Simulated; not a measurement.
SrN2, DFT, PBEsol, all-electron LAPW, scalar-relativistic, run on 1 thread of Arm Neoverse V1 on a shared host.

The cell comes from COD entry 1534678, which wasn't checked; take it as a given geometry. The listed cell was then made from it by scaling, straining or moving an atom.

Command: `dft run input.yaml --threads 1 --pin off --max-ram 4096MiB --backend cpu --events-out ev --progress --plain --runs-dir out`

```yaml
crystal:
  lattice:
    - [-1.90595, 1.90595, 3.204126]
    - [1.90595, -1.90595, 3.204126]
    - [1.90595, 1.90595, -3.204126]
  atoms:
    - { symbol: Sr, position: [0.0, 0.0, 0.0] }
    - { symbol: "N", position: [0.4024, 0.4024, 0.0] }
    - { symbol: "N", position: [0.5976, 0.5976, 0.0] }
kpoints:
  mp_grid: { grid: [11, 11, 11] }
  band_path:
    path:
      - [0.0, 0.0, 0.0]
      - [0.0, 0.0, 0.5]
      - [0.25, 0.25, 0.25]
      - [0.0, 0.5, 0.0]
      - [0.0, 0.0, 0.0]
      - [0.5, 0.5, -0.5]
      - [0.3384593702, 0.6615406298, -0.3384593702]
      - [-0.3384593702, 0.3384593702, 0.3384593702]
      - [0.0, 0.0, 0.0]
    npoints: 5
scf:
  occupations: { method: fermi_dirac, width: 0.01 }
hamiltonian:
  xc: pbesol
  pseudopotentials: { kind: all_electron, lapw: { basis_error: 0.0005 } }
output:
  forces: true
  stress: true
  eigenvalues: true
```

**Question.** How large is the problem that the program sets up?

**Answer.** 126 irreducible k-points, 2447 plane waves at Γ, 26 bands.

**Question.** About how long does it take, and how much memory does it use?

**Answer.** 3.6 min of wall time for 9 SCF iterations, with a peak of 1.6 GiB. Times on shared machines scatter by tens of per cent.
